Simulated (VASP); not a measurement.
Input of a VASP 6.6.1 run:

The input INCAR:

```
PREC = Accurate
ENCUT = 520
EDIFF = 1E-7
ISMEAR = 0
SIGMA = 0.05
LREAL = False
LASPH = True
NELM = 80
ALGO = Normal
ISIF = 2
LWAVE = False
LCHARG = False
NBANDS = 16
```

KPOINTS

```
regular mesh
0
Gamma
  9 9 4
```

The input POSCAR:

```
AlP
1.0
    3.8634827889      0.0000000000      0.0000000000
   -1.9317413945      3.3458742423      0.0000000000
    0.0000000000      0.0000000000      6.3414431500
Al P
2 2
Direct
    0.3333333333      0.6666666667     -0.0235849217
    0.6666666667      0.3333333333      0.4764150783
    0.3333333333      0.6666666667      0.3749310000
    0.6666666667      0.3333333333      0.8749310000
```

Potentials or basis: VASP PAW LDA potentials, release 64 (Al, P).

Run with:

```bash
$ cat potpaw_LDA.64/Al/POTCAR potpaw_LDA.64/P/POTCAR > POTCAR
$ mpirun -np 1 vasp_std > vasp.out
```

Predict the pressure.

-1.1 GPa.

Predict the band gap on the k mesh.

1.36 eV, indirect (least direct gap 1.78 eV).

Forces on the atoms (eV/Å):
```
Al   0.000  0.000  1.057
Al   0.000  0.000  1.057
P    0.000  0.000 -1.057
P    0.000  0.000 -1.057
```

Caveat: an odd mesh through Γ misses points on the zone boundary, where band edges often lie; forces of over 1 eV/Å show positions far from the minimum, so gaps and moduli don't describe the material at rest.

Timing: the LDA single point behind this (4 atoms in its input) took 38 s of wall time on one MPI rank of Intel Xeon Platinum 8488C (Sapphire Rapids). The host was shared, so the time is rough.
